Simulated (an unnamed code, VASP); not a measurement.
# Two plane-wave programs on BeS

```xyz
2
Lattice="-0.0036 2.4358 2.4429 2.4358 -0.0036 2.4429 2.4250 2.4250 0.0072" Properties=species:S:1:pos:R:3 pbc="T T T"
Be    0.0010    0.0010   -0.0020
S     1.2133    1.2133    1.2253
```

Alike in both runs: functional PBE; k mesh 6 × 6 × 6; no spin polarisation.

The unnamed code relaxed the structure, and its values are those at the end. VASP's run is a single point on that final structure, the one shown.

```csv
,VASP,unnamed code
version,VASP 6.6.1,unnamed code
potentials or method,"VASP PAW PBE potentials, release 64 (Be, S)","plane waves, PAW"
plane-wave cutoff (eV),520,463
occupations,"gaussian, width 0.01 eV",fixed
valence electrons in the cell,8,8
```

|  | VASP | unnamed code | unnamed code less VASP |
| --- | --- | --- | --- |
| gap on the k mesh at the Fermi level (eV) | 3.09 | 3.09 | -0.001 |
| pressure (GPa) | 0.4 | 0.4 | 0.00 |
| rms of the force components (eV/Å) | 0.006 | 0.006 | +0.0002 |

The unnamed code warned: «symmetry_narrowed_by_cell_relaxation».

A k mesh can miss the band edges. Expect the measured gap to be larger: semilocal functionals such as PBE lack the derivative discontinuity.
